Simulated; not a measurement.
Crystal: TiRh.

```
CELL_PARAMETERS angstrom
3.11520 0.00000 0.00000
0.00000 3.11520 0.00000
0.00000 0.00000 3.11520
ATOMIC_POSITIONS crystal
Rh 0.00000 0.00000 0.00000
Ti 0.50000 0.50000 0.50000
```

The cell comes from a database or a generator and needn't be the stable form of this composition.

Base run:

| Property | Result |
| --- | --- |
| Program | unnamed code |
| Functional | LDA |
| Potentials or basis | all-electron LAPW, scalar-relativistic |
| Cutoff | 262 eV (chosen from the basis error) |
| Basis error allowed | 0.001 eV/atom |
| k mesh | 9 × 9 × 9 |
| Occupations | fermi-dirac, width 0.05 eV |
| Spin | no spin polarisation |

Its results: pressure -13.1 GPa.

Task: The run is repeated on the same cell with these changes: functional from LDA to PBEsol. What comes out?

Result: Pressure -8.0 GPa.

PBEsol binds less tightly than LDA, so the same cell stands under more pressure.

Wall-clock times with 2 atoms in the input: PBEsol band structure, 11 s; LDA band structure, 11 s. They ran on one thread of Intel Xeon at 2.7 GHz. The times give a sense of scale, and aren't a controlled comparison. The hosts were shared, and the program was a development build.
